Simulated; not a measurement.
Crystal: TiSi2.

```xyz
6
Lattice="0.0000 4.1175 4.2629 2.3895 0.0000 4.2629 2.3895 4.1175 0.0000" Properties=species:S:1:pos:R:3 pbc="T T T"
Ti    3.5843    6.1763    6.3943
Ti    2.3895    4.1175    4.2629
Si    1.1948    3.3975    2.1314
Si    1.1948    0.7200    2.1314
Si    2.3895    1.3387    4.2629
Si    2.3895    6.8963    4.2629
```

The cell is a database's computed one.

Program: an electronic-structure code. Alike in all runs: potentials or basis all-electron LAPW, scalar-relativistic; no spin polarisation; cell as given; k mesh 7 × 7 × 7; smearing fermi-dirac 0.05 eV.

**Question.** Order these runs on this cell by their pressure, lowest first.
A. level LDA; cutoff (eV) 218; basis error allowed 0.002 eV/atom
B. level PBEsol; cutoff (eV) 238; basis error allowed 0.001 eV/atom
C. level r2SCAN; cutoff (eV) 218; basis error allowed 0.002 eV/atom
D. level PBE; cutoff (eV) 218; basis error allowed 0.002 eV/atom

**Answer.** A (-5.1 GPa), B (-2.0 GPa), C (-0.2 GPa), D (2.1 GPa).

Time and hardware: 4 timed runs behind this (inputs of 6 atoms) needed 15 to 22 s of wall time each, on 4 threads of Arm Neoverse V1 or Arm Neoverse V2. The hosts were shared, and the program was a development build.
